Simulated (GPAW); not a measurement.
Runs of GPAW 26.7.0 on AlPt. Symmetry: Pm-3m, No. 221, cubic system. The conventional cell has a = 3.092 Å, b = 3.092 Å, c = 3.092 Å, α = 90.00°, β = 90.00°, γ = 90.00°. Around Pt (site symmetry m-3m) lie 8 Al at 2.68 Å. Around Al (site symmetry m-3m) lie 8 Pt at 2.68 Å. Measurements of this composition are mostly on another form, of space group No. 198.

| task | level | potentials or basis | cell | k mesh | cutoff (eV) | convergence | supercell | supercell k mesh | displacement | relaxed first | gap on the mesh (eV) | pressure (GPa) | V0 of scaled cells (Å³/atom) | B0 (GPa) |
| --- | --- | --- | --- | --- | --- | --- | --- | --- | --- | --- | --- | --- | --- | --- |
| equation of state | PBE | GPAW PAW data sets (gpaw-data 1.2.1), pw | as given | 9 × 9 × 9 | 600 | - | - | - | - | - | - | - | 14.79 | 184 |
| equation of state | PBEsol | PAW data sets generated in the run's folder for this functional, pw | as given | 9 × 9 × 9 | 600 | - | - | - | - | - | - | - | 14.37 | 201 |
| single point | PBE | GPAW PAW data sets (gpaw-data 1.2.1), pw | as given | 9 × 9 × 9 | 600 | - | - | - | - | - | none | (a) | - | - |
| single point | PBE | GPAW PAW data sets (gpaw-data 1.2.1), pw | atoms moved at random, drawn with an rms of 0.05 Å | 9 × 9 × 9 | 600 | - | - | - | - | - | none | 0.7 | - | - |
| equation of state | LDA | the program's PAW data sets (release 1.2.1) made for this functional, pw | as given | 9 × 9 × 9 | 600 | - | - | - | - | - | - | - | 14.06 | (b) |
| phonons | PBE | GPAW PAW data sets (gpaw-data 1.2.1), pw | relaxed | 6 × 6 × 6 | 510 | density=1e-06 eigenstates=1e-09 | 1 × 1 × 1 | 6 × 6 × 6 | 0.03 | cell | none | 0.0 | - | - |

Alike in all rows: no spin polarisation; smearing fermi-dirac 0.05 eV.

Estimate the missing entries.

(a) 0.2; (b) 212.

Caveats: the cutoff is short for stress and forces, so pressures can be off by a GPa or more (some runs).

A k mesh can miss the band edges, and the runs leave out spin-orbit coupling on Pt.

A gap of «none» marks a metal or a gap under the smearing width.

Wall-clock times: PBE phonon run, 54 s; PBE single point (2 runs, 2 atoms), 13 s to 1.8 min each; LDA equation of state (2 atoms), 77 s; PBE equation of state (2 atoms), 81 s; PBEsol equation of state (2 atoms), 81 s. They ran on one thread of Arm Neoverse V1 or Intel Xeon Platinum 8375C (Ice Lake). The times give a sense of scale, and aren't a controlled comparison. The hosts were shared with other jobs.
